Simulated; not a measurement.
Runs of the program on CsPbCl3. The structure is cubic, space group Pm-3m (No. 221). The conventional cell has a = 5.605 Å, b = 5.605 Å, c = 5.605 Å, α = 90.00°, β = 90.00°, γ = 90.00°. Pb (site symmetry m-3m) has 6 Cl at 2.80 Å as nearest neighbours. Cs (site symmetry m-3m) has 12 Cl at 3.96 Å as nearest neighbours. Around Cl (site symmetry 4/mmm) lie 2 Pb at 2.80 Å.

```tsv
level	pressure (GPa)
LDA	-1.2
PBEsol	0.1
r2SCAN	0.9
PBE	(a)
```

Alike in all rows: task band structure; potentials or basis all-electron LAPW, scalar-relativistic; no spin polarisation; cell as given; k mesh 5 × 5 × 5; cutoff (eV) 193; smearing fermi-dirac 0.05 eV; basis error allowed 0.002 eV/atom.

**Question.** Fill in the values left out.

**Answer.** (a) 1.7.

Run times: 4 timed runs behind this (inputs of 5 atoms) needed 8 to 11 s of wall time each, on 4 threads of AMD EPYC 7R13 (Zen 3). The hosts were shared with other jobs. The program was a development build.
